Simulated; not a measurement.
YN (P6_3/mmc) from a database structure (r2SCAN geometry), in the program:

```xyz
4
Lattice="4.0190 0.0000 0.0000 -2.0095 3.4806 0.0000 0.0000 0.0000 4.9040" Properties=species:S:1:pos:R:3 pbc="T T T"
Y     0.0000    2.3204    3.6780
Y     2.0095    1.1602    1.2260
N     0.0000    2.3204    1.2260
N     2.0095    1.1602    3.6780
```

G0W0@r2SCAN with 258 empty bands, a screening cutoff of 140 eV and a 6×6×4 mesh (PAW, contour deformation) gives 1.540 eV over the mesh points, from an r2SCAN gap of 1.107 eV; it sums over 274 bands with 249 plane waves in the screening and a wave cutoff of 500 eV. No extrapolation in bands, cutoff or mesh was made for G0W0. No spin polarisation and no zero-point or thermal motion.

**Question.** Estimate the gap with starting point PBE.

**Answer.** 1.372 eV (-0.168 eV), from a Kohn-Sham gap of 0.723 eV.

**Question.** Estimate the gap with starting point HSE06.

**Answer.** 1.850 eV (+0.310 eV), from a Kohn-Sham gap of 1.689 eV.

Cost: 3 timed runs behind this (inputs of 4 atoms) needed 4.3 to 9.7 min of wall time each, on 2 threads of Arm Neoverse V1. The hosts were shared, so the times are rough. The program was a development build.
